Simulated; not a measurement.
Runs of the program on Nb2O5. Symmetry: C2/m, No. 12, monoclinic system. Conventional cell: a = 13.007 Å, b = 3.859 Å, c = 4.019 Å, α = 90.00°, β = 90.84°, γ = 90.00°. Nb (site symmetry m) has 4 O at 1.80 to 2.01 Å as nearest neighbours. O (site symmetry m) has 3 Nb at 2.01 to 2.21 Å as nearest neighbours. O (site symmetry 2/m) is surrounded by 2 Nb at 1.92 Å. Around O (site symmetry m) lie 1 Nb at 1.80 Å. The cell comes from a database or a generator and needn't be the stable form of this composition.

```tsv
task	level	U	cell	hubbard projectors	double counting	target pressure (GPa)	gap on the mesh (eV)	pressure (GPa)	largest force (eV/Å)
density of states	PBE+U	Nb d U = 4 eV	as given	ortho-atomic (the default)	fll (the default)	-	2.71	-0.9	0.33
density of states	PBE	-	as given	-	-	-	2.32	(a)	0.53
density of states	PBE+U	Nb d U = 8 eV	as given	ortho-atomic (the default)	fll (the default)	-	3.22	(d)	0.15
density of states	PBE+U	Nb d U = 2 eV	as given	ortho-atomic (the default)	fll (the default)	-	(c)	-1.6	0.44
density of states	PBE+U	Nb d U = 5 eV	as given	ortho-atomic (the default)	fll (the default)	-	2.82	-0.6	(b)
relaxation of cell and atoms	PBE	-	relaxed to 30 GPa	-	-	30	2.42	30.0	-
density of states	PBE+U	Nb d U = 3 eV	as given	ortho-atomic (the default)	fll (the default)	-	2.60	-1.3	0.39
density of states	PBE+U	Nb d U = 6 eV	as given	ortho-atomic (the default)	fll (the default)	-	2.94	-0.2	0.21
```

Alike in all rows: potentials or basis built-in PAW; no spin polarisation; k mesh 5 × 5 × 5; cutoff (eV) 420; smearing fermi-dirac 0.05 eV.

Task: Fill in the values left out.

Result: (a) -2.1; (b) 0.28; (c) 2.50; (d) 0.6.

Caveats: odd divisions of the mesh miss points on the zone boundary, where band edges often lie, so the gap on the mesh can be too wide; the plane-wave basis is chosen anew once the cell has moved, so the energies of steps on either side of that aren't comparable (some runs).

A k mesh can miss the band edges, and the runs leave out spin-orbit coupling on Nb.

Cost: 8 timed runs behind this (inputs of 7 atoms) took 8.1 to 30 s of wall time each (median 9 s), on 4 threads of Arm Neoverse V1 or Arm Neoverse V2. For example: PBE cell relaxation, 30 s. Launch command: `dft run input.yaml --threads 4 --pin off --max-ram 11264MiB --backend cpu --events-out ev --progress --plain --runs-dir out`. The hosts were shared, so the times are rough. The program was a development build.
